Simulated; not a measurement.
Theory: DFT PBE, scalar-relativistic, plane waves, PAW.

Cutoff 420 eV; k points 12×12×12 on the computed 4-atom cell (Γ-centred); Gaussian smearing, width 0.10 eV; no spin polarisation.

Structure with the computed forces (eV/Å) in the last three columns:

```xyz
4
Lattice="4.0097 0.0000 0.0000 -2.0049 3.4725 0.0000 0.0000 0.0000 3.0954" Properties=species:S:1:pos:R:3:forces:R:3 pbc="T T T" pressure_GPa=1.08
Li    0.0900    2.3150    0.7738   -0.3070   -0.0200    0.0000
Li    2.0049    1.1575    2.3215    0.0870   -0.0080    0.0000
B     0.0000    0.0000    0.7738    0.2370    0.0280    0.0000
B     0.0000    0.0000    2.3215   -0.0170    0.0000    0.0000
```

Stress tensor (GPa, compression positive):

```
 0.30 -0.03  0.00
-0.03  0.14  0.00
 0.00  0.00  2.79
```

Run time: the PBE single point behind this (4 atoms in its input) took 20 s on one thread (processor not recorded). The program was a development build.
